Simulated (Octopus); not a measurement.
CsH:

```
Cs H
1.0
     0.00000    3.18800    3.18800
     3.18800    0.00000    3.18800
     3.18800    3.18800    0.00000
Cs H
1 1
Direct
  0.00000 0.00000 0.00000
  0.50000 0.50000 0.50000
```

| Quantity | Value |
| --- | --- |
| Program | Octopus 16.4 |
| Task | single point |
| Functional | PBEsol |
| Potentials or basis | pseudodojo_pbesol (PseudoDojo 0.4, PBEsol) |
| Grid spacing | 0.141 Å |
| k mesh | 7 × 7 × 7 |
| Occupations | fermi-dirac, width 0.05 eV |
| Spin | no spin polarisation |

On this cell: largest force zero by symmetry; band gap on the k mesh 2.41 eV, direct.

The same run follows on a disturbed copy (atoms moved at random, drawn with an rms of 0.05 Å):

```
CELL_PARAMETERS angstrom
0.00000 3.18800 3.18800
3.18800 0.00000 3.18800
3.18800 3.18800 0.00000
ATOMIC_POSITIONS crystal
Cs 0.00209 0.00962 0.00221
H 0.50240 0.49244 0.50701
```

Task: What does the disturbed cell give?

Result: The energy moves by +0.6 meV/atom; largest force 0.032 eV/Å; band gap on the k mesh 2.41 eV, direct.

Forces on the atoms (eV/Å):
```
Cs  -0.018  0.008 -0.025
H    0.018 -0.008  0.025
```

Caveats: spin-orbit coupling is left out, which moves the levels of the heavy elements; an odd mesh through Γ misses points on the zone boundary, where band edges often lie.

Of two timed runs behind this (PBEsol single point; inputs of 2 atoms), the shorter took 2.8 min of wall time and the longer 28 min, on one thread of AMD EPYC 7R43 (Zen 3). Launch command: `OMP_NUM_THREADS=1 octopus > out.log`. The hosts were shared with other jobs.
